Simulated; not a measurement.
Crystal: PbO (Litharge).

```xyz
4
Lattice="3.9900 0.0000 0.0000 0.0000 3.9900 0.0000 0.0000 0.0000 5.0100" Properties=species:S:1:pos:R:3 pbc="T T T"
Pb    1.9950    0.0000    3.8076
Pb    0.0000    1.9950    1.2024
O     1.9950    1.9950    0.0000
O     0.0000    0.0000    0.0000
```

Base run:

```yaml
Program: an electronic-structure code
Functional: PBE0
Potentials_or_basis: built-in PAW
Cutoff: "420 eV (not typed: the program's choice for these potentials)"
k_mesh: 6 × 6 × 4
Occupations: fermi-dirac, width 0.05 eV
Spin: no spin polarisation
```

Its results: band gap on the k mesh 2.46 eV, indirect (least direct gap 3.90 eV); pressure -1.0 GPa; largest force 0.652 eV/Å.

Q: The run is repeated on the same cell with these changes: functional from PBE0 to HSE06. What comes out?

A: Band gap on the k mesh 1.81 eV, indirect (least direct gap 3.21 eV); pressure -0.9 GPa; largest force 0.647 eV/Å.

Caveats: spin-orbit coupling is left out, which as a rule narrows the gap of such compounds by several tenths of an eV; the PAW data sets come from PBE, with cores solved anew for the run's functional, which leaves a small shift of forces and pressure; the thresholds are loose for stress.

Wall time of the runs with 4 atoms in the input: HSE06 band structure, 85 s; PBE0 band structure, 87 s. They ran on one NVIDIA H100 GPU, with 2 threads of AMD EPYC 7R13 (Zen 3). Each time covers all that its run computed. The hosts were shared with other jobs. The program was a development build.
